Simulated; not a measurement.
Wanted: the native input for a run.

```
Task                : single point
Functional          : PBE
Potentials or basis : built-in PAW
Cutoff              : 420 eV (not typed: the program's choice for these potentials)
k mesh              : 7 × 7 × 4
Occupations         : fermi-dirac, width 0.05 eV
Spin                : collinear spin, ferromagnetic start
Starting moments    : [7.0, 7.0, 2.0, 2.0, 0.0, 0.0] μB
```

GdCoC:

```
Gd Co C
1.0
     3.64466    0.00000    0.00000
     0.00000    3.64466    0.00000
     0.00000    0.00000    7.05710
Gd Co C
2 2 2
Direct
  0.00000 0.00000 0.25000
  0.00000 0.00000 0.75000
  0.50000 0.50000 0.50000
  0.50000 0.50000 0.00000
  0.00000 0.50000 0.00000
  0.50000 0.00000 0.50000
```

The cell comes from a database or a generator and needn't be the stable form of this composition.

The input as run:

input.yaml

```yaml
crystal:
  lattice:
    - [3.64465736, 0.0, 0.0]
    - [0.0, 3.64465736, 0.0]
    - [0.0, 0.0, 7.05709932]
  atoms:
    - { symbol: Gd, position: [0.0, 0.0, 0.25], spin: 7.0 }
    - { symbol: Gd, position: [0.0, 0.0, 0.75], spin: 7.0 }
    - { symbol: Co, position: [0.5, 0.5, 0.5], spin: 2.0 }
    - { symbol: Co, position: [0.5, 0.5, 0.0], spin: 2.0 }
    - { symbol: C, position: [0.0, 0.5, 0.0] }
    - { symbol: C, position: [0.5, 0.0, 0.5] }
hamiltonian:
  xc: pbe
  pseudopotentials: { kind: paw }
magnetization:
  spin_polarized: true
kpoints:
  mp_grid: { grid: [7, 7, 4] }
scf:
  occupations: { method: fermi_dirac, width: 0.05 }
output:
  forces: true
  stress: true
  eigenvalues: true
```

Potentials or basis: built-in PAW.

Launch:

```sh
$ dft run input.yaml --threads 2 --pin off --max-ram 5120MiB --backend cpu --events-out ev --progress --plain --runs-dir out
```

It gave:

* Pressure: -1.4 GPa
* Band gap on the k mesh: none (metal or under the smearing width)
* Net moment: 13.84 μB per cell
* Absolute moment: 14.50 μB per cell
* Site moments: Gd +6.87; Co -0.13; C -0.02 μB

Caveat: spin-orbit coupling is left out, which moves the levels of the heavy elements; without U or exact exchange the f levels are misplaced, which can close gaps and shift moments and volumes; the starting moments weren't kept.

Run time: 2.8 min on 2 threads of Arm Neoverse V2, with other jobs on the host, peak memory 1.1 GiB.
